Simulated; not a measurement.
**One run on BeCo (Pm-3m): spiral at q = 0**

Theory: DFT, PBE, all-electron LAPW, scalar-relativistic.

Command: `dft run input.yaml --threads 2 --pin off --max-ram 5120MiB --backend cpu --events-out ev --progress --plain --runs-dir out`

```yaml
crystal:
  lattice:
    - [2.606, 0.0, 0.0]
    - [0.0, 2.606, 0.0]
    - [0.0, 0.0, 2.606]
  atoms:
    - { symbol: Be, position: [0.0, 0.0, 0.0] }
    - { symbol: Co, position: [0.5, 0.5, 0.5], spin: 0.4, spin_axis: [1.0, 0.0, 0.0] }
magnetization:
  noncollinear: true
  spin_spiral: { q: [0.0, 0.0, 0.0] }
kpoints:
  mp_grid: { grid: [12, 12, 12] }
scf:
  occupations: { method: fermi_dirac, width: 0.05 }
  lower_state_search: "off"
hamiltonian:
  xc: pbe
  pseudopotentials: { kind: all_electron, lapw: { basis_error: 0.0005 } }
output:
  eigenvalues: false
```

The program prints:

```
settings of this run that can trade accuracy for cost: output.eigenvalues: false. Do not mix this run's numbers with those of runs without the same settings; the input reference describes each key
LAPW: plane waves up to 8.849 Å⁻¹, error target 5.0e-4 eV per atom; small_component_spin mean_spin; Be in spheres of 0.954 Å, 4 of its electrons in bands, Dirac shells []; Co in spheres of 1.303 Å, 17 of its electrons in bands, Dirac shells [] (how accurate: hamiltonian.pseudopotentials.lapw.basis_error, Limitations)
Engine: dft
Pseudopotentials: kind: all_electron
Pseudopotential: Be, LAPW, valence charge 4, lapw/all_electron/scalar/gaussian/Be, Koelling and Harmon's equation, gaussian nucleus
Pseudopotential: Co, LAPW, valence charge 17, lapw/all_electron/scalar/gaussian/Co, Koelling and Harmon's equation, gaussian nucleus
Functional definition: PBE
  parameter kappa = 0.804
  parameter beta = 0.06672455060314922
  exchange = pbe_x(kappa = kappa, mu = beta*pi^2/3)
  correlation = pbe_c(beta = beta)
Crystal: 2 atoms, lattice volume = 17.698 Å³
Basis set: ecut = 298.37173172676853 eV, 203 PW (Γ), exchange–correlation at level 2
Bands: 30, of which v1, the nominal top of the filled ones, is band 21 counted from 1 (20 counted from 0)
Symmetry: 48 space group operations
k-points: 84 of 1728
Spin spiral: q = (0, 0, 0) of the reciprocal vectors; moments are told in the frame that turns with it, a site's in that at the site
Non-local potential: Be, projectors of the file, none
Non-local potential: Co, projectors of the file, none
Initial density: superposition of atomic densities (chi_scale 0.1, normalization cell)
Starting moments: Σ|m| = 0.4 μB on 1 of 2 sites
Initial wavefunctions: plane waves of lowest kinetic energy (no species holds an atomic orbital)
Functional: x = pbe(κ = 0.804, μ = 0.2195149727645171), c = pbe(β = 0.06672455060314922)
iter 1 solved again at ethr=2.98e-5 eV; its pass at ethr=1.00e-1 eV (dr2=6.26e-3 eV) is discarded
SCF iter   1: F=—  HF=-38320.133089 eV  |F-HF|=—  |Δ(HF+E_count)|=         —  Δρ=7.14e-3  dr2=6.47e-3  dr2_m=4.49e-4  ethr=2.98e-5  |M|=3.44e-1 ∫|m|=3.86e-1 μB  β_m=0.30  ⟨swp⟩=3.6  Hψ=20697  notcnv=0
preconditioner: auto → none  [metal: Δε(μ)=0.006 eV  Ē_g=9.809 eV  σ=0.050 eV  W_gap=0.03  n_scr=6 (ndim 8)  ℏωp=29.3 eV  f_vac=0.000  D(μ)=1.98/eV (n_scr^D=26)]
SCF iter   2: F=—  HF=-38320.131083 eV  |F-HF|=—  |Δ(HF+E_count)|=   2.01e-3  Δρ=1.31e-2  dr2=3.74e-2  dr2_m=8.01e-4  ethr=2.98e-5  |M|=3.09e-1 ∫|m|=3.52e-1 μB  β_m=0.30  ⟨swp⟩=3.0  Hψ=8084  notcnv=0
iter 3 solved again at ethr=1.52e-6 eV; its pass at ethr=2.98e-5 eV (dr2=3.19e-4 eV) is discarded
SCF iter   3: F=—  HF=-38320.095632 eV  |F-HF|=—  |Δ(HF+E_count)|=   3.55e-2  Δρ=2.09e-3  dr2=3.20e-4  dr2_m=1.56e-4  ethr=1.52e-6  |M|=3.27e-1 ∫|m|=3.74e-1 μB  β_m=0.30  ⟨swp⟩=2.0  Hψ=12213  notcnv=0
SCF iter   4: F=—  HF=-38320.092762 eV  |F-HF|=—  |Δ(HF+E_count)|=   2.87e-3  Δρ=1.40e-3  dr2=2.43e-5  dr2_m=7.96e-5  ethr=1.52e-6  |M|=3.27e-1 ∫|m|=3.77e-1 μB  β_m=1.00  ⟨swp⟩=2.2  Hψ=6536  notcnv=0
SCF iter   5: F=—  HF=-38320.093770 eV  |F-HF|=—  |Δ(HF+E_count)|=         —  Δρ=3.52e-4  dr2=2.25e-5  dr2_m=4.31e-6  ethr=1.16e-7  |M|=3.28e-1 ∫|m|=3.83e-1 μB  β_m=1.00  ⟨swp⟩=3.0  Hψ=7373  notcnv=0
the basis was enlarged: its passes take 12.4 MiB over the memory plan, 2 of 2 planned eigensolver slots
SCF iter   6: F=—  HF=-38320.093876 eV  |F-HF|=—  |Δ(HF+E_count)|=   1.06e-4  Δρ=2.51e-4  dr2=8.24e-7  dr2_m=2.55e-6  ethr=1.07e-7  |M|=3.31e-1 ∫|m|=3.87e-1 μB  β_m=1.00  ⟨swp⟩=2.9  Hψ=6662  notcnv=0
SCF iter   7: F=—  HF=-38320.093898 eV  |F-HF|=—  |Δ(HF+E_count)|=   2.14e-5  Δρ=1.67e-4  dr2=2.10e-7  dr2_m=1.13e-6  ethr=3.93e-9  |M|=3.33e-1 ∫|m|=3.89e-1 μB  β_m=1.00  ⟨swp⟩=3.0  Hψ=6849  notcnv=0
SCF iter   8: F=—  HF=-38320.093902 eV  |F-HF|=—  |Δ(HF+E_count)|=   4.00e-6  Δρ=1.09e-4  dr2=7.42e-9  dr2_m=4.83e-7  ethr=1.00e-9  |M|=3.34e-1 ∫|m|=3.91e-1 μB  β_m=1.00  ⟨swp⟩=2.8  Hψ=6668  notcnv=0
SCF iter   9: F=—  HF=-38320.093903 eV  |F-HF|=—  |Δ(HF+E_count)|=   1.23e-6  Δρ=6.90e-5  dr2=2.89e-9  dr2_m=1.93e-7  ethr=3.53e-11  |M|=3.34e-1 ∫|m|=3.92e-1 μB  β_m=0.30  ⟨swp⟩=3.0  Hψ=7451  notcnv=0
Mixer restart at iter 9: flushing history
spin-set hold released at iteration 9 (site moments contracting): the magnetisation degrees of freedom join the quasi-Newton model from the next iteration; the mixer history was flushed
SCF iter  10: F=—  HF=-38320.093903 eV  |F-HF|=—  |Δ(HF+E_count)|=   1.53e-7  Δρ=6.13e-5  dr2=5.41e-11  dr2_m=1.53e-7  ethr=1.38e-11  |M|=3.35e-1 ∫|m|=3.92e-1 μB  β_m=0.28  ⟨swp⟩=3.0  Hψ=6825  notcnv=0
SCF iter  11: F=—  HF=-38320.093904 eV  |F-HF|=—  |Δ(HF+E_count)|=   6.80e-7  Δρ=4.20e-5  dr2=2.00e-7  dr2_m=7.15e-8  ethr=1.88e-12 (applied; sched 1.00e-12)  |M|=3.35e-1 ∫|m|=3.93e-1 μB  β_m=0.38  ⟨swp⟩=4.0  Hψ=8147  notcnv=0
iter 12 did not close the SCF: its close was put off for a magnetic moment that had not settled (scf_convergence_deferred on its scf_iter line)
SCF iter  12: F=-38320.093904 eV  HF=-38320.093904 eV  |F-HF|=6.94e-9  |Δ(HF+E_count)|=   7.51e-8  Δρ=4.49e-6  dr2=3.49e-9  dr2_m=1.08e-10  ethr=1.88e-12 (applied; sched 1.00e-12)  |M|=3.36e-1 ∫|m|=3.94e-1 μB  β_m=0.63  ⟨swp⟩=4.0  Hψ=8175  notcnv=0
SCF iter  13: F=-38320.093904 eV  HF=-38320.093904 eV  |F-HF|=1.02e-10  |Δ(HF+E_count)|=   1.41e-9  Δρ=1.73e-6  dr2=6.09e-10  dr2_m=6.00e-11  ethr=1.53e-12 (applied; sched 1.00e-12)  |M|=3.36e-1 ∫|m|=3.94e-1 μB  ⟨swp⟩=2.5  Hψ=6581  notcnv=0
SCF 1 converged in 13 iterations: F = -38320.093904 eV  dr2 = 6.09e-10
SCF converged after 13 iterations
Magnetization: |M| = 0.3359 μB,  M = (+0.3359, +0.0000, +0.0000) μB
Absolute magnetization: 0.3939 μB (∫|m|)
  site 0: m = (-0.0147, -0.0000, +0.0000) μB, |m| = 0.0147 μB  (R = 0.95 Å)
  site 1: m = (+0.3634, +0.0000, +0.0000) μB, |m| = 0.3634 μB  (R = 1.30 Å)
Free energy (F): -38320.093904 eV
Harris-Foulkes:  -38320.093904 eV  (|F-HF|=1.02e-10)
Internal energy: -38320.078498 eV  (E = F + TS)
E sigma→0 (E₀):  -38320.086201 eV
Entropy (-TS):   -0.015406 eV (-7.703 meV/atom)
Fermi energy:    14.869447 eV
--- Per-component energies (eV) ---
  E_band       = -446.477149
  E_kinetic    = 38880.456968
  E_xc         = -1704.539424
  E_electrostatic = -75495.996042  (all electrons and nuclei)
  E_smearing   = -0.015406  (= −TS)
  E_closure    = 0.000000  (closes the sum)
  E_atoms      = -38307.469977  (free atoms, spherical and without spin; not in F)
  Σ components = -38320.093904   (vs F -38320.093904, Δ=0.00e0)
  Basis errors (estimates in eV, not in F): energy 9.3e-5 per atom: plane waves 7.0e-5 (5.0e-5 summed), levels above the bands 4.3e-67, relativity 2.4e-9, radial functions 2.3e-5, core shells 3.2e-10; eigenvalues (radial functions only) 2.4e-6; not estimated: angular momenta, meshes, grids; target (lapw.basis_error) 5.0e-4; muffin-tin radii Be 0.954 Å, Co 1.303 Å
settings of this run that can trade accuracy for cost: output.eigenvalues: false. Do not mix this run's numbers with those of runs without the same settings; the input reference describes each key
```

Site moments (μB): Be1 -0.01, Co2 0.36. Cell moment 0.34 μB in the turning frame.

The runs typed with the search for lower states off end where their start leads. The magnetic state is the one that this cell and start allow. It needn't be the compound's measured order, which may need a larger cell or be absent.

It took 64 s on 2 threads of Intel(R) Xeon(R) Platinum 8259CL CPU @ 2.50GHz (Skylake/Cascade Lake), with other jobs on the host, peak memory 0.65 GiB.
